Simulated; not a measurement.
The cell is a 4-atom cell of Li3Sb started from a crystallographic database; cell and atoms were relaxed with r2SCAN. Li is surrounded by 4 Li at 2.83 Å and 4 Sb at 2.83 Å; Li is surrounded by 8 Li at 2.83 Å and 6 Sb at 3.27 Å; Sb is surrounded by 14 Li at 2.83–3.27 Å.

Space group Fm-3m (No. 225). a = 6.543 Å, b = 6.543 Å, c = 6.543 Å, α = 90.00°, β = 90.00°, γ = 90.00°
```
atom  site  symmetry       x       y       z
  Li    8c      -43m  0.2500  0.7500  0.7500
  Li    4b      m-3m  0.5000  0.0000  0.0000
  Sb    4a      m-3m  0.0000  0.0000  0.0000
```

The questions ask for values computed with an electronic-structure code on this geometry. Non-magnetic throughout; all numbers are computed.

(1) Is there a gap with LDA, and of what kind?

(2) What does PBE+SOC give for the gap (8×8×8 mesh)?

(3) How does the gap change from LDA to r2SCANh (6×6×6)?

(4) Estimate the gap with DDH-PBE0 on 6×6×6.

(5) What are ε∞ and the Born charges with r2SCAN?

(6) Going by these computed values, what does each step up buy?

## Answers

(1) LDA gives an indirect gap of 0.73 eV, from K–Γ (0.81 of the way from K) to X; the least direct gap is 2.25 eV at Γ.

(2) PBE+SOC gives an indirect gap of 0.52 eV, from Γ to X; the least direct gap is 2.11 eV at Γ. Spin-orbit coupling itself accounts for -0.19 eV. The gap differs by -0.21 eV from LDA's.

(3) With r2SCANh the valence top lies at K–Γ (0.81 of the way from K) and the conduction bottom at X, 1.47 eV higher; the smallest vertical gap, at Γ, is 3.42 eV. The gap differs by +0.74 eV from LDA's.

(4) With DDH-PBE0 the valence top lies at K–Γ (0.81 of the way from K) and the conduction bottom at X, 1.12 eV higher; the smallest vertical gap, at Γ, is 2.83 eV. The share of exact exchange is 0.099. The gap differs by +0.39 eV from LDA's.

(5) The clamped-ion dielectric constant comes out as 8.70 in all directions. Born charges, averaged over directions: Li +0.73 to +1.44, Sb -2.90 e.

(6) Taking G0W0@PBE (518 empty bands, 220 eV, 4×4×4), 1.39 eV, as the yardstick (a computed one, not at the basis limit), r2SCANh comes nearest, +0.08 eV off, at about 40 times r2SCAN's cost; G0W0 itself took about 60 times r2SCAN's cost. The others: HSE06 -0.20, DDH-PBE0 -0.27, r2SCAN -0.29, PBE0 +0.40, LDA -0.66, PBE -0.68 eV. The yardstick's own error is a tenth of an eV or more. r2SCAN covers 82 % of the step from PBE to HSE06, while HSE06 needs about 25 times r2SCAN's cost (on a coarser mesh). For gaps to 0.1 eV, spin-orbit coupling (up to 0.20 eV here) has to be included. Among these functionals the gap stays indirect.

Only the levels marked +SOC include spin-orbit coupling.

Where an edge lies off the special points, it is a point of the mesh or the k point where a search put PBE's edge or least direct gap, reused for the other functionals, whose own edges may lie a little apart; PBE's own value is read along its path and can be a few hundredths of an eV high.

The meshes of the hybrids are coarse, so their gaps aren't converged to the digits shown.

Set aside, since their points miss a band edge that the other levels read or their mesh is too coarse: LC-ωPBE.

Time and hardware: 14 timed runs behind this (inputs of 4 atoms) needed 1.4 s to 3.2 min of wall time each (median 32 s), on 2 threads of Arm Neoverse V2. For example: LDA single point, 1.4 s; PBE band structure, 2 s; r2SCAN single point, 3.4 s; r2SCAN relaxation, 4.6 s; HSE06 single point, 84 s; r2SCANh single point, 2.2 min. Launch command: `dft run input.yaml --threads 2 --pin off --max-ram 2211MiB --backend cpu --events-out ev --progress --plain --runs-dir out`. Each time covers all that its run computed. The hosts were shared with other jobs. The program was a development build.
